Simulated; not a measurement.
# InHg: stiffness from strained cells, part 2 of 3

How stiff is the crystal, and how unevenly? Runs: cell and atoms relaxed (PAW); reference run (PAW); ions clamped (PAW); cell relaxed at 30 GPa (PAW); at 30 GPa (PAW).

DFT PBEsol.

### Step 6. More of the same log: cell relaxed at 30 GPa

Output, continued:

```text
SCF iter   3: F=-19192.654915 eV  HF=-19192.654915 eV  |F-HF|=9.81e-8  |Δ(HF+E_count)|=   1.20e-6  Δρ=1.43e-5  dr2=1.42e-7  ethr=4.47e-10  ⟨swp⟩=3.7  Hψ=24488  notcnv=0
SCF 6 converged in 3 iterations: F = -19192.654915 eV  dr2 = 1.42e-7
relax step   6: F+E_penalty+E_count = -19192.65491473 eV  Δ(F+E_penalty+E_count) = +8.214e-3 eV  max|allowed force component| = 3.366e-29 eV/Å  Δτ_max = 0.0000 Å  P = +30.026 GPa  Ω = 36.316 Å³  energy of the carried Pulay correction = +3.578e-3 eV  (3 SCF iters, dr2 threshold 1.48e-7 eV, accepted)
Crystal: 2 atoms, lattice volume = 36.319 Å³
iter 1 solved again at ethr=5.32e-8 eV; its pass at ethr=3.10e-3 eV (dr2=1.76e-5 eV) is discarded
SCF iter   1: F=—  HF=-19192.655571 eV  |F-HF|=—  |Δ(HF+E_count)|=         —  Δρ=1.17e-4  dr2=4.68e-6  ethr=5.32e-8  ⟨swp⟩=2.7  Hψ=32954  notcnv=0
preconditioner: auto → Kerker (q_TF=auto, 2.685 Å⁻¹)  [metal: Δε(μ)=0.004 eV  Ē_g=16.153 eV  σ=0.080 eV  W_gap=0.01  n_scr=14 (ndim 8)  ℏωp=30.8 eV  f_vac=0.000  D(μ)=0.58/eV (n_scr^D=2)]
SCF iter   2: F=—  HF=-19192.655570 eV  |F-HF|=—  |Δ(HF+E_count)|=   8.17e-7  Δρ=6.89e-5  dr2=1.85e-6  ethr=1.42e-8  ⟨swp⟩=1.5  Hψ=6824  notcnv=0
SCF iter   3: F=—  HF=-19192.655569 eV  |F-HF|=—  |Δ(HF+E_count)|=   4.80e-7  Δρ=1.40e-5  dr2=1.71e-7  ethr=5.62e-9  ⟨swp⟩=2.4  Hψ=7532  notcnv=0
SCF iter   4: F=-19192.655569 eV  HF=-19192.655569 eV  |F-HF|=1.13e-8  |Δ(HF+E_count)|=   5.40e-8  Δρ=4.41e-6  dr2=1.54e-8  ethr=6.37e-11  ⟨swp⟩=3.1  Hψ=23815  notcnv=0
SCF 7 converged in 4 iterations: F = -19192.655569 eV  dr2 = 1.54e-8
relax step   7: F+E_penalty+E_count = -19192.65556916 eV  Δ(F+E_penalty+E_count) = -6.544e-4 eV  max|allowed force component| = 2.104e-30 eV/Å  Δτ_max = 0.0000 Å  P = +29.977 GPa  Ω = 36.319 Å³  energy of the carried Pulay correction = +3.577e-3 eV  (4 SCF iters, dr2 threshold 2.10e-8 eV, accepted)
Basis set: ecut = 420 eV, 705 PW (Γ), exchange–correlation on 64×64×64 points (8 copies of the dense FFT grid, shifted against one another)
Initial wavefunctions: pseudopotential atomic-orbital guess (no wavefunctions were taken with the density)
iter 1 solved again at ethr=4.02e-8 eV; its pass at ethr=3.10e-3 eV (dr2=1.33e-5 eV) is discarded
SCF iter   1: F=—  HF=-19192.652838 eV  |F-HF|=—  |Δ(HF+E_count)|=         —  Δρ=4.67e-4  dr2=1.19e-5  ethr=4.02e-8  ⟨swp⟩=3.2  Hψ=42320  notcnv=0
SCF iter   2: F=—  HF=-19192.652844 eV  |F-HF|=—  |Δ(HF+E_count)|=   5.85e-6  Δρ=2.41e-4  dr2=2.97e-6  ethr=3.60e-8  ⟨swp⟩=2.2  Hψ=10850  notcnv=0
SCF iter   3: F=—  HF=-19192.652837 eV  |F-HF|=—  |Δ(HF+E_count)|=   6.84e-6  Δρ=3.85e-5  dr2=1.45e-7  ethr=8.99e-9  ⟨swp⟩=2.9  Hψ=10791  notcnv=0
SCF iter   4: F=—  HF=-19192.652837 eV  |F-HF|=—  |Δ(HF+E_count)|=   2.32e-8  Δρ=2.89e-6  dr2=2.23e-9  ethr=4.40e-10  ⟨swp⟩=2.1  Hψ=8474  notcnv=0
SCF iter   5: F=—  HF=-19192.652837 eV  |F-HF|=—  |Δ(HF+E_count)|=  3.24e-10  Δρ=7.56e-7  dr2=1.82e-10  ethr=6.77e-12  ⟨swp⟩=2.1  Hψ=10035  notcnv=0
SCF iter   6: F=—  HF=-19192.652837 eV  |F-HF|=—  |Δ(HF+E_count)|=  3.27e-11  Δρ=2.22e-7  dr2=2.74e-11  ethr=1.00e-12  ⟨swp⟩=5.5  Hψ=25344  notcnv=0
SCF iter   7: F=-19192.652837 eV  HF=-19192.652837 eV  |F-HF|=3.64e-12  |Δ(HF+E_count)|=  1.09e-11  Δρ=6.52e-8  dr2=3.26e-12  ethr=1.00e-12  ⟨swp⟩=5.0  Hψ=23435  notcnv=0
SCF 8 converged in 7 iterations: F = -19192.652837 eV  dr2 = 3.26e-12
relax step   8: F+E_penalty+E_count = -19192.65283745 eV  Δ(F+E_penalty+E_count) = +2.732e-3 eV  max|allowed force component| = 1.262e-29 eV/Å  Δτ_max = 0.0000 Å  P = +29.964 GPa  Ω = 36.319 Å³  stress off target by 5.66e-2 GPa  SCF on the basis re-selected at this cell (its energy is not comparable with the rows above)  (7 SCF iters)
basis re-selected at this cell: Δ(F+E_penalty+E_count) = +2.732e-3 eV, ΔP = -0.014 GPa vs the last step (what re-selecting the basis moved, of the pressure what is left beyond the Pulay correction that the steps carried, after the strain that the cell walked since its last selection, with what the two solves' SCF thresholds leave and, on support functions, any second-order correction that the steps lacked; it is no measure of the basis error at this ecutwfc). The dense FFT grid was sized anew with the basis: this SCF ran on 32×32×32 points, the steps before it on 36×36×36, so part of this shift can come from that change (see relax.cell in the input reference). This SCF's stress stands 5.66e-2 GPa from its target on what of the cell is left free (relax.cell.stress_tol is 5.00e-2 GPa) and its largest allowed force component is 1.26e-29 eV/Å (relax.f_tol is 2.00e-3 eV/Å): not within both, so this SCF does not close the relaxation
Crystal: 2 atoms, lattice volume = 36.308 Å³
iter 1 solved again at ethr=4.22e-8 eV; its pass at ethr=3.10e-3 eV (dr2=1.39e-5 eV) is discarded
SCF iter   1: F=—  HF=-19192.650782 eV  |F-HF|=—  |Δ(HF+E_count)|=         —  Δρ=9.37e-5  dr2=3.09e-6  ethr=4.22e-8  ⟨swp⟩=2.5  Hψ=32661  notcnv=0
preconditioner: auto → Kerker (q_TF=auto, 2.685 Å⁻¹)  [metal: Δε(μ)=0.015 eV  Ē_g=16.153 eV  σ=0.080 eV  W_gap=0.05  n_scr=14 (ndim 8)  ℏωp=30.8 eV  f_vac=0.000  D(μ)=0.58/eV (n_scr^D=2)]
SCF iter   2: F=—  HF=-19192.650783 eV  |F-HF|=—  |Δ(HF+E_count)|=   8.79e-7  Δρ=5.74e-5  dr2=1.39e-6  ethr=9.35e-9  ⟨swp⟩=1.1  Hψ=6077  notcnv=0
SCF iter   3: F=—  HF=-19192.650783 eV  |F-HF|=—  |Δ(HF+E_count)|=   3.90e-7  Δρ=9.79e-6  dr2=8.39e-8  ethr=4.22e-9  ⟨swp⟩=2.0  Hψ=6966  notcnv=0
SCF iter   4: F=—  HF=-19192.650783 eV  |F-HF|=—  |Δ(HF+E_count)|=   2.77e-8  Δρ=4.12e-6  dr2=9.60e-9  ethr=2.54e-10  ⟨swp⟩=2.2  Hψ=7259  notcnv=0
SCF iter   5: F=-19192.650783 eV  HF=-19192.650783 eV  |F-HF|=2.18e-11  |Δ(HF+E_count)|=   3.06e-9  Δρ=7.46e-7  dr2=1.66e-10  ethr=2.43e-11  ⟨swp⟩=4.0  Hψ=18660  notcnv=0
SCF 9 converged in 5 iterations: F = -19192.650783 eV  dr2 = 1.66e-10
relax step   9: F+E_penalty+E_count = -19192.65078255 eV  Δ(F+E_penalty+E_count) = +2.055e-3 eV  max|allowed force component| = 6.732e-29 eV/Å  Δτ_max = 0.0000 Å  P = +29.999 GPa  Ω = 36.308 Å³  energy of the carried Pulay correction = +1.578e-6 eV  (5 SCF iters, dr2 threshold 8.01e-9 eV, accepted)
iter 1 solved again at ethr=6.80e-9 eV; its pass at ethr=3.10e-3 eV (dr2=2.25e-6 eV) is discarded
SCF iter   1: F=—  HF=-19192.650779 eV  |F-HF|=—  |Δ(HF+E_count)|=         —  Δρ=3.57e-6  dr2=8.11e-10  ethr=6.80e-9  ⟨swp⟩=4.0  Hψ=44371  notcnv=0
preconditioner: auto → Kerker (q_TF=auto, 2.685 Å⁻¹)  [metal: Δε(μ)=0.014 eV  Ē_g=16.153 eV  σ=0.080 eV  W_gap=0.04  n_scr=14 (ndim 8)  ℏωp=30.8 eV  f_vac=0.000  D(μ)=0.58/eV (n_scr^D=2)]
SCF iter   2: F=—  HF=-19192.650779 eV  |F-HF|=—  |Δ(HF+E_count)|=   3.62e-7  Δρ=1.92e-6  dr2=2.71e-10  ethr=2.46e-12  ⟨swp⟩=2.5  Hψ=11294  notcnv=0
SCF iter   3: F=-19192.650779 eV  HF=-19192.650779 eV  |F-HF|=3.64e-12  |Δ(HF+E_count)|=  2.22e-10  Δρ=1.90e-7  dr2=1.17e-11  ethr=1.00e-12  ⟨swp⟩=4.0  Hψ=28527  notcnv=0
SCF 10 converged in 3 iterations: F = -19192.650779 eV  dr2 = 1.17e-11
relax step  10: F+E_penalty+E_count = -19192.65077888 eV  Δ(F+E_penalty+E_count) = +3.674e-6 eV  max|allowed force component| = 1.515e-28 eV/Å  Δτ_max = 0.0000 Å  P = +29.999 GPa  Ω = 36.308 Å³  stress off target by 6.77e-3 GPa  SCF on the basis re-selected at this cell (its energy is not comparable with the rows above)  (3 SCF iters)
basis re-selected at this cell: Δ(F+E_penalty+E_count) = +3.674e-6 eV, ΔP = -0.000 GPa vs the last step (what re-selecting the basis moved, of the pressure what is left beyond the Pulay correction that the steps carried, after the strain that the cell walked since its last selection, with what the two solves' SCF thresholds leave and, on support functions, any second-order correction that the steps lacked; it is no measure of the basis error at this ecutwfc). This SCF's stress stands 6.77e-3 GPa from its target on what of the cell is left free (relax.cell.stress_tol is 5.00e-2 GPa) and its largest allowed force component is 1.51e-28 eV/Å (relax.f_tol is 2.00e-3 eV/Å): within both
SCF converged after 3 iterations
Free energy (F): -19192.650779 eV
Harris-Foulkes:  -19192.650779 eV  (|F-HF|=3.64e-12)
Internal energy: -19192.638570 eV  (E = F + TS)
E sigma→0 (E₀):  -19192.644675 eV
Entropy (-TS):   -0.012209 eV (-6.104 meV/atom)
Fermi energy:    18.965064 eV
--- Per-component energies (eV) ---
  E_band       = -259.078641
  E_kinetic    = 856.481298
  E_local      = -3119.935945  (includes V_loc(G=0)·N_el)
  E_nonlocal   = 442.359295
  E_hartree    = 1337.535278
  E_xc         = -438.139348
  E_vxc        = -369.129912  (∫ρ·V_xc dr)
  E_paw        = -13883.021052  (= ΣΔE_a)
  E_vpaw       = -743.924872  (= ΣTr[D̂ρ^β])
  E_aug_tail   = 0.000900  (compensation charges beyond the density's cutoff)
  E_ewald      = -4388.483549
  E_core_change = 0.564554  (= ΣΔE_core)
  E_smearing   = -0.012209  (= −TS)
  E_closure    = 0.000000  (closes the sum)
  Σ components = -19192.650779   (vs F -19192.650779, Δ=0.00e0)
--- Forces (eV/Å), atoms counted from 1 ---
  atom   1  In    -0.00000000     0.00000000    -0.00000000
  atom   2  Hg    -0.00000000     0.00000000     0.00000000
  max |Σ_I F_I| component: 2.36e-28 eV/Å
--- Stress (GPa, compression-positive) ---
       29.994789      -0.000000      -0.000000
       -0.000000      29.994789       0.000000
       -0.000000       0.000000      30.006773
  P = ⅓ Tr σ = 29.9988 GPa (299.988 kbar)
--- Relaxed structure (8 steps of the walk, 8 accepted, 2 SCFs on fresh bases) ---
  F+E_penalty+E_count = -19192.65077888 eV   max|allowed force component| = 1.515e-28 eV/Å   (the final SCF, on the basis selected at the relaxed cell)
  cell:  # Å, volume = 36.3082 Å³
    - [1.5705111818661337, 0.9067350536157294, 4.249445685110574]
    - [-1.5705111818661337, 0.9067350536157294, 4.249445685110574]
    - [-1.6792359945463636e-33, -1.8134701072314587, 4.249445685110574]
  atoms:
    - { symbol: In, position: [0.4999999999999999, 0.4999999999999999, 0.4999999999999999] }
    - { symbol: Hg, position: [-1.1134520215128417e-35, -1.1134520215128417e-35, -7.29014343770412e-36] }
```

It took 99 s on 1 thread of Arm Neoverse V2, shared host; peak memory 0.57 GiB.

Step by step:

```
step  energy from step 1 (eV/cell)  largest force component (eV/Å)  pressure (GPa)  volume (Å³)
   1                        0.0000                          0.0000            0.00        49.17
   2                        0.1791                          0.0000           10.20        42.36
   3                        0.7846                          0.0000           29.35        36.95
   4                        0.8996                          0.0000           31.80        36.04
   5                        0.8363                          0.0000           29.83        36.36
   6                        0.8445                          0.0000           30.03        36.32
   7                        0.8439                          0.0000           29.98        36.32
   8                        0.8466                          0.0000           29.96        36.32
   9                        0.8487                          0.0000           30.00        36.31
  10                        0.8487                          0.0000           30.00        36.31
```

Step 1 is the start. Steps 8, 10 repeat the geometry before on a plane-wave basis chosen anew for that cell, so the energy can jump there without any move; the table keeps such jumps.

| input's cell | before | after | change |
| --- | --- | --- | --- |
| a (Å) | 4.819 | 4.620 | -4.1 % |
| b (Å) | 4.819 | 4.620 | -4.1 % |
| c (Å) | 4.819 | 4.620 | -4.1 % |
| α (°) | 44.06 | 39.74 | -4.32° |
| β (°) | 44.06 | 39.74 | -4.32° |
| γ (°) | 44.06 | 39.74 | -4.32° |
| volume (Å³/atom) | 24.59 | 18.15 | -26.2 % |

[end of part 2 of 3]
